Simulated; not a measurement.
Computed with DFT PBEsol, scalar-relativistic, plane waves, PAW.

Structure of NbRh:

```
Nb Rh
1.0
     2.82744    0.00000    0.00000
     0.00000    2.82744    0.00000
     0.00000    0.00000    3.83415
Nb Rh
1 1
Direct
  0.00000 0.00000 0.00000
  0.50000 0.50000 0.50000
```

Settings: cutoff 420 eV, Γ-centred mesh 14×14×12 on the computed 2-atom cell, Gaussian smearing of 0.10 eV; no spin polarisation.

Levels along Γ–X–M–Γ–Z–R–A–Z | X–R | M–A, in eV from the Fermi level, sorted by energy at each point. Points in fractions of the primitive reciprocal vectors: Γ (0.000 0.000 0.000), X (0.000 0.500 0.000), M (0.500 0.500 0.000), Z (0.000 0.000 0.500), R (0.000 0.500 0.500), A (0.500 0.500 0.500).
```csv
point,"k (1/Å, with 2π)",band 11,band 12,band 13,band 14,band 15,band 16,band 17
Γ,0.000,-5.03,-2.25,-2.25,-1.02,-0.62,1.14,4.21
-,0.159,-4.94,-2.31,-2.21,-0.94,-0.69,1.14,2.90
-,0.318,-4.65,-2.49,-2.10,-0.87,-0.75,1.17,1.65
-,0.476,-4.18,-2.71,-1.92,-1.12,-0.62,0.55,1.39
-,0.635,-3.63,-2.93,-1.71,-1.38,-0.72,-0.37,1.89
-,0.794,-3.14,-3.10,-1.59,-1.50,-1.07,-1.01,1.73
-,0.952,-3.19,-2.88,-1.74,-1.52,-1.34,-1.33,1.39
X,1.111,-3.09,-2.97,-1.79,-1.68,-1.47,-1.28,1.28
-,1.270,-3.25,-3.11,-2.33,-2.01,-0.82,-0.57,1.24
-,1.429,-3.59,-3.28,-3.07,-1.56,0.08,0.34,1.20
-,1.587,-3.96,-3.72,-2.57,-0.62,1.06,1.19,1.25
-,1.746,-4.35,-4.25,-1.65,0.57,1.21,2.08,2.13
-,1.905,-4.67,-4.64,-0.64,1.26,1.81,2.91,3.09
-,2.063,-4.89,-4.88,0.25,1.33,2.88,3.48,3.62
M,2.222,-4.96,-4.96,0.61,1.41,3.45,3.45,3.69
-,2.447,-4.85,-4.76,-0.01,1.13,2.63,3.21,3.42
-,2.671,-4.53,-4.18,-1.21,0.02,1.78,2.16,2.64
-,2.896,-4.04,-3.29,-2.42,-1.28,1.08,1.41,1.49
-,3.120,-3.49,-3.44,-2.33,-1.61,0.40,0.43,1.43
-,3.345,-4.32,-2.85,-1.97,-1.18,-0.36,0.85,1.22
-,3.569,-4.85,-2.41,-2.14,-0.85,-0.76,1.14,2.36
Γ,3.794,-5.03,-2.25,-2.25,-1.02,-0.62,1.14,4.21
-,3.911,-5.00,-2.22,-2.22,-1.08,-0.61,1.06,4.09
-,4.028,-4.92,-2.13,-2.13,-1.25,-0.59,0.81,3.60
-,4.145,-4.78,-2.01,-2.01,-1.52,-0.56,0.39,2.93
-,4.262,-4.59,-1.85,-1.85,-1.83,-0.53,-0.16,2.25
-,4.379,-4.39,-2.14,-1.68,-1.68,-0.78,-0.49,1.69
-,4.496,-4.22,-2.40,-1.55,-1.55,-1.33,-0.47,1.31
Z,4.613,-4.14,-2.50,-1.56,-1.50,-1.50,-0.46,1.18
-,4.772,-4.09,-2.51,-1.67,-1.54,-1.45,-0.63,1.36
-,4.930,-3.83,-2.38,-1.93,-1.65,-1.27,-1.03,1.82
-,5.089,-3.24,-2.16,-1.86,-1.81,-1.48,-0.94,2.43
-,5.248,-2.59,-2.05,-2.00,-1.89,-1.24,-0.29,2.58
-,5.407,-2.50,-2.21,-2.17,-1.12,-0.83,0.61,2.42
-,5.565,-2.49,-2.42,-2.29,-0.58,0.01,1.35,1.91
R,5.724,-2.49,-2.49,-2.34,-0.49,1.06,1.09,1.63
-,5.883,-2.60,-2.43,-2.42,-0.34,0.82,0.91,1.07
-,6.042,-2.88,-2.63,-2.26,-0.18,0.14,0.25,1.03
-,6.200,-3.25,-2.91,-2.00,-1.17,-0.41,0.90,0.95
-,6.359,-3.60,-3.20,-2.01,-1.68,-1.02,0.84,1.83
-,6.518,-3.42,-2.87,-2.64,-1.51,-1.40,0.72,2.50
-,6.676,-3.28,-3.05,-2.25,-1.82,-1.29,0.64,2.69
A,6.835,-3.19,-3.19,-1.93,-1.93,-1.34,0.62,2.71
-,7.060,-3.16,-3.06,-2.23,-2.06,-1.24,0.66,2.68
-,7.284,-3.08,-2.63,-2.56,-2.42,-1.38,0.79,2.40
-,7.509,-2.95,-2.94,-2.91,-1.93,-1.74,1.04,1.78
-,7.733,-3.40,-2.81,-2.76,-1.74,-1.69,0.55,1.36
-,7.957,-3.80,-2.67,-2.29,-1.87,-1.24,-0.54,1.68
-,8.182,-4.05,-2.56,-1.79,-1.69,-1.25,-0.75,1.48
Z,8.406,-4.14,-2.50,-1.56,-1.50,-1.50,-0.46,1.18
X,8.406,-3.09,-2.97,-1.79,-1.68,-1.47,-1.28,1.28
-,8.524,-3.09,-2.51,-1.83,-1.50,-1.42,-1.36,1.40
-,8.641,-3.05,-1.94,-1.90,-1.56,-1.29,-1.08,1.70
-,8.758,-2.94,-2.09,-1.80,-1.25,-1.07,-0.58,2.10
-,8.875,-2.79,-2.25,-2.02,-0.90,-0.51,-0.07,2.38
-,8.992,-2.64,-2.37,-2.19,-0.69,0.19,0.41,2.14
-,9.109,-2.53,-2.46,-2.30,-0.54,0.79,0.84,1.84
R,9.226,-2.49,-2.49,-2.34,-0.49,1.06,1.09,1.63
M,9.226,-4.96,-4.96,0.61,1.41,3.45,3.45,3.69
-,9.343,-4.91,-4.91,0.61,1.31,2.54,2.54,3.89
-,9.460,-4.77,-4.77,0.62,1.04,1.57,1.57,3.76
-,9.577,-4.54,-4.54,0.59,0.62,0.65,0.65,3.54
-,9.694,-4.22,-4.22,-0.21,-0.21,0.04,0.62,3.27
-,9.811,-3.83,-3.83,-0.98,-0.98,-0.57,0.62,3.00
-,9.928,-3.42,-3.42,-1.62,-1.62,-1.10,0.62,2.79
A,10.045,-3.19,-3.19,-1.93,-1.93,-1.34,0.62,2.71
```

Cost: 1 run of about 0.57 core-minutes, on Arm Neoverse V1 (shared hosts).